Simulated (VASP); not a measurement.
Write the native input for VASP 6.6.1 that does the following.

```yaml
Task: single point
Functional: r2SCAN
Potentials_or_basis: VASP PAW PBE potentials, release 64 (Y_sv, N)
Cutoff: 520 eV
k_mesh: 10 × 10 × 10
Occupations: gaussian, width 0.05 eV
Spin: no spin polarisation
Dipole_correction: no
Further_INCAR_settings: ALGO = Normal; EDIFF = 1e-06; NBANDS = 15
```

The system is YN.

```
Y N
1.0
     0.00000    2.64799    2.56855
     2.64799    0.00000    2.56855
     2.64799    2.64799    0.00000
Y N
1 1
Direct
  0.00000 0.00000 0.00000
  0.75000 0.75000 0.75000
```

The cell comes from a database or a generator and needn't be the stable form of this composition.

The cell isn't the ideal one: strain -0.0300 x Voigt [0, 0, 1, 0, 0, 0], atoms carried along.

These files were run (other wordings do the same):

POSCAR

```
YN
1.0
    0.0000000000      2.6479930000      2.5685532100
    2.6479930000      0.0000000000      2.5685532100
    2.6479930000      2.6479930000      0.0000000000
Y N
1 1
Direct
    0.0000000000      0.0000000000      0.0000000000
    0.7500000000      0.7500000000      0.7500000000
```

INCAR.step1

```
  PREC = Accurate
  ENCUT = 520
  ISMEAR = 0
  SIGMA = 0.05
  LREAL = False
  LASPH = True
  NELM = 100
  NBANDS = 15
  GGA = PE
  ALGO = Normal
  EDIFF = 1E-4
  LWAVE = True
  LCHARG = False
```

INCAR.step2

```
  PREC = Accurate
  ENCUT = 520
  EDIFF = 1E-6
  ISMEAR = 0
  SIGMA = 0.05
  LREAL = False
  LASPH = True
  NELM = 100
  ALGO = Normal
  ISIF = 2
  LWAVE = False
  LCHARG = True
  METAGGA = R2SCAN
  LMIXTAU = True
  LELF = True
  LVHAR = True
  NBANDS = 15
  ISTART = 1
```

KPOINTS

```
Automatic mesh
0
Gamma
  10 10 10
```

Potentials or basis: VASP PAW PBE potentials, release 64 (Y_sv, N).

The run is started by

```bash
$ cat potpaw_PBE.64/Y_sv/POTCAR potpaw_PBE.64/N/POTCAR > POTCAR
$ cp INCAR.step1 INCAR
$ mpirun -np 1 vasp_std > vasp.out
$ cp INCAR.step2 INCAR
$ mpirun -np 1 vasp_std > vasp.out
```

Results of the run:

The pressure is 1.6 GPa and the band gap on the k mesh is 2.50 eV, indirect (least direct gap 2.51 eV).

Caveat: the PAW data sets were made with another functional, which shifts forces and pressure a little.

Run time: 2.1 min on 1 thread of Intel(R) Xeon(R) Platinum 8488C (Sapphire Rapids), on a shared host, peak memory 0.22 GiB.
